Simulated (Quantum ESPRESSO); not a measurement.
# TiPbO3 (Pm-3m) in Quantum ESPRESSO: a series of runs, part 2 of 3

Quantum ESPRESSO 7.5.

### Step 3. Phonons, PBE

Input file pw.in:

```
&CONTROL
  calculation = 'scf'
  prefix = 'pwscf'
  outdir = './tmp'
  pseudo_dir = './pseudo'
  tprnfor = .true.
  tstress = .true.
  disk_io = 'low'
/
&SYSTEM
  ibrav = 0
  nat = 5
  ntyp = 3
  ecutwfc = 70
  nbnd = 31
  occupations = 'smearing'
  smearing = 'fd'
  degauss = 0.00367493
/
&ELECTRONS
  conv_thr = 1d-09
  electron_maxstep = 120
  mixing_beta = 0.5
/
ATOMIC_SPECIES
Pb   207.2000 Pb_ONCV_PBE-1.2.upf
Ti    47.8670 Ti_ONCV_PBE-1.2.upf
O     15.9990 O_ONCV_PBE-1.2.upf
CELL_PARAMETERS angstrom
   3.9690490000    0.0000000000    0.0000000000
   0.0000000000    3.9690490000    0.0000000000
   0.0000000000    0.0000000000    3.9690490000
ATOMIC_POSITIONS crystal
Pb     0.0000000000    0.0000000000    0.0000000000
Ti     0.5000000000    0.5000000000    0.5000000000
O      0.0000000000    0.5000000000    0.5000000000
O      0.5000000000    0.5000000000    0.0000000000
O      0.5000000000    0.0000000000    0.5000000000
K_POINTS automatic
6 6 6 1 1 1
```

Input file relax.in:

```
&CONTROL
  calculation = 'vc-relax'
  prefix = 'pwscf'
  outdir = './tmp'
  pseudo_dir = './pseudo'
  tprnfor = .true.
  tstress = .true.
  disk_io = 'low'
  nstep = 40
  forc_conv_thr = 0.0001
  etot_conv_thr = 1d-06
/
&SYSTEM
  ibrav = 0
  nat = 5
  ntyp = 3
  ecutwfc = 70
  nbnd = 31
  occupations = 'smearing'
  smearing = 'fd'
  degauss = 0.00367493
/
&ELECTRONS
  conv_thr = 1d-09
  electron_maxstep = 120
  mixing_beta = 0.5
/
&IONS
  ion_dynamics = 'bfgs'
/
&CELL
  cell_dynamics = 'bfgs'
  press = 0
  press_conv_thr = 0.2
/
ATOMIC_SPECIES
Pb   207.2000 Pb_ONCV_PBE-1.2.upf
Ti    47.8670 Ti_ONCV_PBE-1.2.upf
O     15.9990 O_ONCV_PBE-1.2.upf
CELL_PARAMETERS angstrom
   3.9690490000    0.0000000000    0.0000000000
   0.0000000000    3.9690490000    0.0000000000
   0.0000000000    0.0000000000    3.9690490000
ATOMIC_POSITIONS crystal
Pb     0.0000000000    0.0000000000    0.0000000000
Ti     0.5000000000    0.5000000000    0.5000000000
O      0.0000000000    0.5000000000    0.5000000000
O      0.5000000000    0.5000000000    0.0000000000
O      0.5000000000    0.0000000000    0.5000000000
K_POINTS automatic
6 6 6 1 1 1
```

Input file scf2.in:

```
&CONTROL
  calculation = 'scf'
  prefix = 'pwscf'
  outdir = './tmp'
  pseudo_dir = './pseudo'
  tprnfor = .true.
  tstress = .true.
  disk_io = 'low'
/
&SYSTEM
  ibrav = 0
  nat = 5
  ntyp = 3
  ecutwfc = 70
  nbnd = 31
  occupations = 'fixed'
/
&ELECTRONS
  conv_thr = 1d-13
  electron_maxstep = 120
  mixing_beta = 0.5
  startingpot = 'file'
  startingwfc = 'file'
/
ATOMIC_SPECIES
Pb   207.2000 Pb_ONCV_PBE-1.2.upf
Ti    47.8670 Ti_ONCV_PBE-1.2.upf
O     15.9990 O_ONCV_PBE-1.2.upf
CELL_PARAMETERS angstrom
   3.9466401186    0.0000000000    0.0000000000
   0.0000000000    3.9466401186    0.0000000000
   0.0000000000    0.0000000000    3.9466401186
ATOMIC_POSITIONS crystal
Pb     0.0000000000    0.0000000000    0.0000000000
Ti     0.5000000000    0.5000000000    0.5000000000
O      0.0000000000    0.5000000000    0.5000000000
O      0.5000000000    0.5000000000    0.0000000000
O      0.5000000000    0.0000000000    0.5000000000
K_POINTS automatic
6 6 6 1 1 1
```

Input file ph.in:

```
phonons of TiPbO3
&INPUTPH
  prefix = 'pwscf'
  outdir = './tmp'
  tr2_ph = 1d-16
  fildyn = 'dyn'
  niter_ph = 60
  alpha_mix(1) = 0.7
  epsil = .true.
/
0.0000000000 0.0000000000 0.0000000000
```

Input file dynmat.in:

```
&INPUT
  fildyn = 'dyn'
  asr = 'crystal'
  lperm = .true.
  filout = 'dynmat.disp'
  fileig = 'dynmat.eig'
/
```

Input file dynmat_lo.in:

```
&INPUT
  fildyn = 'dyn'
  asr = 'crystal'
  filout = 'dynmat_lo.disp'
  fileig = 'dynmat_lo.eig'
  q(1) = 0
  q(2) = 0
  q(3) = 1
/
```

Potentials or basis: SG15 PBE 1.2.

On the command line:

```sh
> OMP_NUM_THREADS=1 pw.x -in pw.in > pw.out
> OMP_NUM_THREADS=1 pw.x -in relax.in > relax.out
> OMP_NUM_THREADS=1 pw.x -in scf2.in > scf2.out
> OMP_NUM_THREADS=1 ph.x -in ph.in > ph.out
> OMP_NUM_THREADS=1 dynmat.x -in dynmat.in > dynmat.out
> OMP_NUM_THREADS=1 dynmat.x -in dynmat_lo.in > dynmat_lo.out
```

pw.out:

```text
This program is part of the open-source Quantum ESPRESSO suite
     for quantum simulation of materials; please cite
[... 9 lines left out ...]
     --------------------
     sticks:   dense  smooth     PW     G-vecs:    dense   smooth      PW
     Sum        1245    1245    357                33371    33371    5137

     Using Slab Decomposition

     bravais-lattice index     =            0
     lattice parameter (alat)  =       7.5004  a.u.
     unit-cell volume          =     421.9451 (a.u.)^3
     number of atoms/cell      =            5
     number of atomic types    =            3
     number of electrons       =        44.00
     number of Kohn-Sham states=           31
     kinetic-energy cutoff     =      70.0000  Ry
     charge density cutoff     =     280.0000  Ry
     scf convergence threshold =      1.0E-09
[... 180 lines left out ...]
    13.1349  15.3005  15.3005  17.7019  18.0949  18.0949  21.8485
[... 59 lines left out ...]
   -45.7174 -21.9896 -21.9896 -21.9896  -5.5456  -5.4806  -5.4806  -4.3919
    -4.3919  -4.0935  -4.0693  -4.0693   4.6479   6.0897   6.0897   6.5098
     6.9944   6.9944   7.1348  10.7232  10.7232  10.7601  14.6162  14.7419
    14.7419  17.2291  17.6345  17.6345  18.5465  18.5465  22.8141

     the Fermi energy is    11.9536 ev

!    total energy              =    -324.52369231 Ry
     estimated scf accuracy    <          9.7E-11 Ry
     smearing contrib. (-TS)   =      -0.00000000 Ry
     internal energy E=F+TS    =    -324.52369231 Ry

     The total energy is F=E-TS. E is the sum of the following terms:
     one-electron contribution =     -70.72547038 Ry
     hartree contribution      =      62.45652266 Ry
     xc contribution           =     -49.41379526 Ry
     ewald contribution        =    -266.84094934 Ry

     convergence has been achieved in  12 iterations

     Forces acting on atoms (cartesian axes, Ry/au):

     atom    1 type  1   force =     0.00000000    0.00000000    0.00000000
     atom    2 type  2   force =     0.00000000    0.00000000    0.00000000
     atom    3 type  3   force =     0.00000000    0.00000000    0.00000000
     atom    4 type  3   force =     0.00000000    0.00000000    0.00000000
     atom    5 type  3   force =     0.00000000    0.00000000    0.00000000

     Total force =     0.000000     Total SCF correction =     0.000000

     Computing stress (Cartesian axis) and pressure

          total   stress  (Ry/bohr**3)                   (kbar)     P=      -33.95
  -0.00023076   0.00000000   0.00000000          -33.95        0.00        0.00
   0.00000000  -0.00023076   0.00000000            0.00      -33.95        0.00
   0.00000000   0.00000000  -0.00023076            0.00        0.00      -33.95

=------------------------------------------------------------------------------=
   JOB DONE.
=------------------------------------------------------------------------------=
```

scf2.out:

```text
This program is part of the open-source Quantum ESPRESSO suite
     for quantum simulation of materials; please cite
[... 9 lines left out ...]
     --------------------
     sticks:   dense  smooth     PW     G-vecs:    dense   smooth      PW
     Sum        1237    1237    357                32795    32795    5041
[... 226 lines left out ...]
  -0.00002950   0.00000000   0.00000000           -4.34        0.00        0.00
   0.00000000  -0.00002950   0.00000000            0.00       -4.34        0.00
   0.00000000   0.00000000  -0.00002950            0.00        0.00       -4.34

=------------------------------------------------------------------------------=
   JOB DONE.
=------------------------------------------------------------------------------=
```

Wall time 13 min (1 thread of Arm Neoverse V2, shared host); peak memory 0.1 GiB.

What came out:

```yaml
Free_energy: -4415.3595 eV
Electronic_dielectric_tensor_diagonal: 8.28
Born_charges_mean_of_the_diagonal: Pb +3.84; Ti +7.17; O -3.66 e
```

Electronic dielectric tensor:
```
8.28 0.00 0.00
0.00 8.28 0.00
0.00 0.00 8.28
```

Born effective charge tensors (e):
atom 1, Pb
```
3.84 0.00 0.00
0.00 3.84 0.00
0.00 0.00 3.84
```
atom 2, Ti
```
7.17 0.00 0.00
0.00 7.17 0.00
0.00 0.00 7.17
```
atom 3, O
```
-5.88  0.00  0.00
 0.00 -2.54  0.00
 0.00  0.00 -2.54
```
atom 4, O
```
-2.54  0.00  0.00
 0.00 -2.54  0.00
 0.00  0.00 -5.88
```
atom 5, O
```
-2.54  0.00  0.00
 0.00 -5.88  0.00
 0.00  0.00 -2.54
```

Caveat: the acoustic modes lie far from zero, so the frequencies are unreliable; some modes are imaginary; the cutoff is too short for stress, so the log's stress isn't used.

### Step 4. Phonons, RPBE

pw.in, as its differences from that of step 3:

```diff
@@ -13,4 +13,5 @@
   ntyp = 3
-  ecutwfc = 70
+  ecutwfc = 84
   nbnd = 31
+  input_dft = 'rpbe'
   occupations = 'smearing'
@@ -25,5 +26,5 @@
 ATOMIC_SPECIES
-Pb   207.2000 Pb_ONCV_PBE-1.2.upf
-Ti    47.8670 Ti_ONCV_PBE-1.2.upf
-O     15.9990 O_ONCV_PBE-1.2.upf
+Pb   207.2000 Pb.upf
+Ti    47.8670 Ti.upf
+O     15.9990 O.upf
 CELL_PARAMETERS angstrom
```

relax.in, as its differences from that of step 3:

```diff
@@ -16,4 +16,5 @@
   ntyp = 3
-  ecutwfc = 70
+  ecutwfc = 84
   nbnd = 31
+  input_dft = 'rpbe'
   occupations = 'smearing'
@@ -36,5 +37,5 @@
 ATOMIC_SPECIES
-Pb   207.2000 Pb_ONCV_PBE-1.2.upf
-Ti    47.8670 Ti_ONCV_PBE-1.2.upf
-O     15.9990 O_ONCV_PBE-1.2.upf
+Pb   207.2000 Pb.upf
+Ti    47.8670 Ti.upf
+O     15.9990 O.upf
 CELL_PARAMETERS angstrom
```

scf2.in, as its differences from that of step 3:

```diff
@@ -13,4 +13,5 @@
   ntyp = 3
-  ecutwfc = 70
+  ecutwfc = 84
   nbnd = 31
+  input_dft = 'rpbe'
   occupations = 'fixed'
@@ -25,9 +26,9 @@
 ATOMIC_SPECIES
-Pb   207.2000 Pb_ONCV_PBE-1.2.upf
-Ti    47.8670 Ti_ONCV_PBE-1.2.upf
-O     15.9990 O_ONCV_PBE-1.2.upf
+Pb   207.2000 Pb.upf
+Ti    47.8670 Ti.upf
+O     15.9990 O.upf
 CELL_PARAMETERS angstrom
-   3.9466401186    0.0000000000    0.0000000000
-   0.0000000000    3.9466401186    0.0000000000
-   0.0000000000    0.0000000000    3.9466401186
+   3.9943570471    0.0000000000    0.0000000000
+   0.0000000000    3.9943570471    0.0000000000
+   0.0000000000    0.0000000000    3.9943570471
 ATOMIC_POSITIONS crystal
```

ph.in is that of step 3.

dynmat.in is that of step 3.

dynmat_lo.in is that of step 3.

Potentials or basis: PseudoDojo 0.4.1 SR PBE standard.

On the command line:

```sh
> OMP_NUM_THREADS=1 pw.x -in pw.in > pw.out
> OMP_NUM_THREADS=1 pw.x -in relax.in > relax.out
> OMP_NUM_THREADS=1 pw.x -in scf2.in > scf2.out
> OMP_NUM_THREADS=1 ph.x -in ph.in > ph.out
> OMP_NUM_THREADS=1 dynmat.x -in dynmat.in > dynmat.out
> OMP_NUM_THREADS=1 dynmat.x -in dynmat_lo.in > dynmat_lo.out
```

pw.out:

```text
This program is part of the open-source Quantum ESPRESSO suite
     for quantum simulation of materials; please cite
         "P. Giannozzi et al., J. Phys.:Condens. Matter 21 395502 (2009);
         "P. Giannozzi et al., J. Phys.:Condens. Matter 29 465901 (2017);
         "P. Giannozzi et al., J. Chem. Phys. 152 154105 (2020);
     in publications or presentations arising from this work. More details at

     IMPORTANT: XC functional enforced from input :
     Exchange-correlation= RPBE
                           (   1   4  44   4   0   0   0)
     Any further DFT definition will be discarded
     Please, verify this is what you really want

     Message from routine setup:
     using ibrav=0 with symmetry is DISCOURAGED, use correct ibrav instead

     G-vector sticks info
     --------------------
     sticks:   dense  smooth     PW     G-vecs:    dense   smooth      PW
     Sum        1489    1489    429                43819    43819    6667

     Using Slab Decomposition

     bravais-lattice index     =            0
     lattice parameter (alat)  =       7.5004  a.u.
     unit-cell volume          =     421.9451 (a.u.)^3
     number of atoms/cell      =            5
     number of atomic types    =            3
     number of electrons       =        44.00
     number of Kohn-Sham states=           31
     kinetic-energy cutoff     =      84.0000  Ry
     charge density cutoff     =     336.0000  Ry
     scf convergence threshold =      1.0E-09
     mixing beta               =       0.5000
     number of iterations used =            8  plain     mixing
[... 87 lines left out ...]
     Self-consistent Calculation

     iteration #  1     ecut=    84.00 Ry     beta= 0.50
     Davidson diagonalization with overlap
     ethr =  1.00E-02,  avg # of iterations =  4.6

     total energy              =    -358.40175348 Ry
     estimated scf accuracy    <       2.14772626 Ry
[... 71 lines left out ...]
     iteration # 12     ecut=    84.00 Ry     beta= 0.50
     Davidson diagonalization with overlap
     ethr =  2.83E-11,  avg # of iterations =  2.1

     End of self-consistent calculation

          k = 0.0833 0.0833 0.0833 (  5482 PWs)   bands (ev):

   -46.1923 -22.4121 -22.4119 -22.4119  -6.9034  -5.9378  -5.9378  -4.8401
    -4.8401  -4.8375  -4.6999  -4.6999   4.5550   7.0793   7.0793   7.4061
     9.1374   9.1374   9.4562   9.6285   9.6285   9.6982  12.7222  12.7408
    12.7408  14.8363  14.8363  17.3934  17.7860  17.7860  21.6151
[... 59 lines left out ...]
   -46.1894 -22.4559 -22.4558 -22.4558  -5.9189  -5.8556  -5.8556  -4.8061
    -4.8061  -4.4984  -4.4736  -4.4736   4.3319   5.7712   5.7712   6.1855
     6.6217   6.6217   6.8064  10.3442  10.3442  10.3823  14.2078  14.3228
    14.3228  16.8980  17.3090  17.3090  18.0643  18.0643  22.7367

     the Fermi energy is    11.6025 ev

!    total energy              =    -359.25721511 Ry
     estimated scf accuracy    <          4.2E-10 Ry
     smearing contrib. (-TS)   =      -0.00000000 Ry
     internal energy E=F+TS    =    -359.25721511 Ry

     The total energy is F=E-TS. E is the sum of the following terms:
     one-electron contribution =     -78.26246502 Ry
     hartree contribution      =      68.62248443 Ry
     xc contribution           =     -82.77628517 Ry
     ewald contribution        =    -266.84094934 Ry

     convergence has been achieved in  12 iterations

     Forces acting on atoms (cartesian axes, Ry/au):

     atom    1 type  1   force =     0.00000000    0.00000000    0.00000000
     atom    2 type  2   force =     0.00000000    0.00000000    0.00000000
     atom    3 type  3   force =     0.00000000    0.00000000    0.00000000
     atom    4 type  3   force =     0.00000000    0.00000000    0.00000000
     atom    5 type  3   force =     0.00000000    0.00000000    0.00000000

     Total force =     0.000000     Total SCF correction =     0.000000

     Computing stress (Cartesian axis) and pressure

          total   stress  (Ry/bohr**3)                   (kbar)     P=       32.12
   0.00021835   0.00000000   0.00000000           32.12        0.00        0.00
   0.00000000   0.00021835   0.00000000            0.00       32.12        0.00
   0.00000000   0.00000000   0.00021835            0.00        0.00       32.12

=------------------------------------------------------------------------------=
   JOB DONE.
=------------------------------------------------------------------------------=
```

It took 28 min on 1 thread of Arm Neoverse V1, shared host; peak memory 0.11 GiB.

What came out:

* Free energy: -4887.9556 eV
* Relaxed volume: 12.75 Å³/atom
* Relaxed cell: a = 3.994 Å, b = 3.994 Å, c = 3.994 Å, α = 90.00°, β = 90.00°, γ = 90.00°
* Space group after relaxing (to 0.05 Å): Pm-3m (No. 221)
* Pressure after relaxing: 0.0 GPa
* Electronic dielectric tensor (diagonal): 8.30
* Born charges (mean of the diagonal): Pb +3.81; Ti +7.27; O -3.69 e
* Highest phonon frequency at Γ, LO-TO splitting left out: 446 cm⁻¹
* Most unstable mode: 218i cm⁻¹

Step by step:
```tsv
step	energy change (eV)	largest force (eV/Å)	pressure (GPa)	volume (Å³)
1	0.0000	0.0000	3.21	62.53
2	-0.0116	0.0000	0.44	63.56
3	-0.0119	0.0000	0.01	63.72
4	-0.0119	0.0000	0.00	63.73
```

Final structure:
```
Pb Ti O
1.0
     3.99436    0.00000    0.00000
     0.00000    3.99436    0.00000
     0.00000    0.00000    3.99436
Pb Ti O
1 1 3
Direct
  0.00000 0.00000 0.00000
  0.50000 0.50000 0.50000
  0.00000 0.50000 0.50000
  0.50000 0.50000 0.00000
  0.50000 0.00000 0.50000
```

Phonon frequencies in cm⁻¹ (negative: imaginary):
```
              q point                                                  frequencies
(0.000, 0.000, 0.000)  -218 -218 -218 -14 -14 -14 67 67 67 229 229 229 446 446 446
```

Electronic dielectric tensor:
```
8.30 0.00 0.00
0.00 8.30 0.00
0.00 0.00 8.30
```

Born effective charge tensors (e):
atom 1, Pb
```
3.81 0.00 0.00
0.00 3.81 0.00
0.00 0.00 3.81
```
atom 2, Ti
```
7.27 0.00 0.00
0.00 7.27 0.00
0.00 0.00 7.27
```
atom 3, O
```
-5.99  0.00  0.00
 0.00 -2.54  0.00
 0.00  0.00 -2.54
```
atom 4, O
```
-2.54  0.00  0.00
 0.00 -2.54  0.00
 0.00  0.00 -5.99
```
atom 5, O
```
-2.54  0.00  0.00
 0.00 -5.99  0.00
 0.00  0.00 -2.54
```

Optical modes at Γ, degenerate ones joined, polar ones without the macroscopic field:
```tsv
cm⁻¹	components	symmetry	active in	IR intensity, summed ((D/Å)²/amu)
218i	3	T1u	IR	278.88
69	3	T1u	IR	0.02
229	3	T2u	silent	0.00
446	3	T1u	IR	13.58
```

Zone-centre frequencies without and with the macroscopic field along z (cm⁻¹):
|  | optical modes in rising order |
| --- | --- |
| without | 218i 218i 218i 69 69 69 229 229 229 446 446 446 |
| with the field | 218i 218i 69 69 69 229 229 229 416 446 446 610 |

Caveat: the potentials were made for another functional, which shifts forces and pressure; some modes are imaginary.

(Part 2 of 3 ends here.)
